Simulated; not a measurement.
Run this with the DFT code, driven from Python and show what comes out.

Script `robust.py`:
```python
"""Stop the SCF of AgAu from a callback once the residual is small."""

import dft as az

structure = (
    az.Lattice.of((1.457588, 0.841539, 4.730641), (-1.457588, 0.841539, 4.730641), (0.0, -1.683077, 4.730641))
    .atom("Ag", (0.0, 0.0, 0.0))
    .atom("Au", (0.5, 0.5, 0.5))
)

calc = structure.calculation().functional("r2SCAN").basis(500).kpoints(10, 10, 10).occupations("fermi_dirac")

token = az.CancelToken()


def watch(event):
    if event["event"] == "scf_iter":
        row = event["data"]
        print(f"iteration {row['iter']:2d}  Harris-Foulkes {row['harris_foulkes_ev']:.5f} eV  residual {row['dr2_ev']:.2e} eV")
        if row["dr2_ev"] < 1e-4:
            token.cancel()


try:
    calc.session().plan().execute(on_event=watch, cancel=token)
    print("finished before the stop was seen")
except az.CancelledError:
    print("stopped by the token")
```

```console
$ python robust.py
iteration  1  Harris-Foulkes -20767.56990 eV  residual 7.83e-02 eV
iteration  2  Harris-Foulkes -20767.55483 eV  residual 1.30e-02 eV
iteration  3  Harris-Foulkes -20767.55498 eV  residual 1.57e-03 eV
iteration  4  Harris-Foulkes -20767.55525 eV  residual 1.51e-04 eV
iteration  5  Harris-Foulkes -20767.55526 eV  residual 3.19e-05 eV
stopped by the token
```

What to keep in mind:
- Absolute energies stand on the zero of these potentials, so only differences at equal settings mean something. A total without «per atom» is that of the cell as typed.
- Spin-orbit coupling, which matters for elements this heavy, is left out.
- The structure comes from a database of computed cells and needn't be a stable or known phase.
- Run time: 4.7 s on 1 thread of Arm Neoverse V2, on a shared host, peak memory 0.47 GiB.

(Lines on the test bed's own set-up are left out of the output.)
